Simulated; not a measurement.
# CuPd: the change of pressure with volume scale

Periodic Kohn-Sham DFT of a crystal at fixed atoms, scaled to volume_scale times the given cell; pressure positive in compression, energy less spherical unpolarised free atoms, largest_vzz the field gradient of largest size among the nuclei. The results are calculated, by an electronic-structure code.

The cell before it is scaled or strained (space group Pm-3m, No. 221):
```
cell vectors (Å)
   2.9880     0.0000     0.0000
   0.0000     2.9880     0.0000
   0.0000     0.0000     2.9880
atoms (fractions of the cell vectors)
Cu  0.00000  0.00000  0.00000
Pd  0.50000  0.50000  0.50000
```

Settings of every row: method frozen-core PAW; functional PBE; relativity scalar; k mesh 14x14x14; filling fermi-dirac; smearing width 0.03 eV; wave cutoff 420 eV; paw set soft_2.

Atom start moment: 0 on all atoms.

```
row  volume scale  V (Å³/atom)  pressure (GPa)
  1          0.95       12.672          14.677
  2         0.975       13.005               ?
  3             1       13.339           4.409
  4         1.025       13.672           0.313
  5          1.05       14.006          -3.206
```

Question: what pressure should row 2 give?

Worked fit of pressure. Take u = (V_r/V)^(2/3) − 1 with V_r = 13.506 Å³ an atom, which is twice the finite (Eulerian) strain; such expansions in the strain, on which the Birch-Murnaghan equation of state is built, carry the rest volume and the bulk modulus. The shown rows have u = 0.04341, 0.00833, -0.00811, -0.02394. Least squares give pressure = 2.2765 + 249.129 × u + 841.44 × u² GPa; a straight line predicts inner rows, each left out in turn, worse (root mean square 0.58 against 0.0032 GPa). The rows lie off it by 0.000, -0.001, 0.002, -0.001. The pressure vanishes at u = -0.0094, or V = 13.7 Å³ an atom, and there the bulk modulus at fixed shape and fractions is B = −V dP/dV = (2/3)(1 + u) dP/du = 154 GPa. The withheld row has u = 0.02552, so the fit gives 2.2765 + 249.129 × (0.02552) + 841.44 × (0.02552)² = 9.182 GPa.

The calculation gave 9.164 GPa. The fit lies 0.018 GPa (0.1 % of the column's range) above it; its largest miss of a shown row is 0.002 GPa.

Cost: 5 timed runs behind this (inputs of 2 atoms) took 2.7 to 11 s of wall time each (median 3 s), on one thread (processor not recorded). The program was a development build.
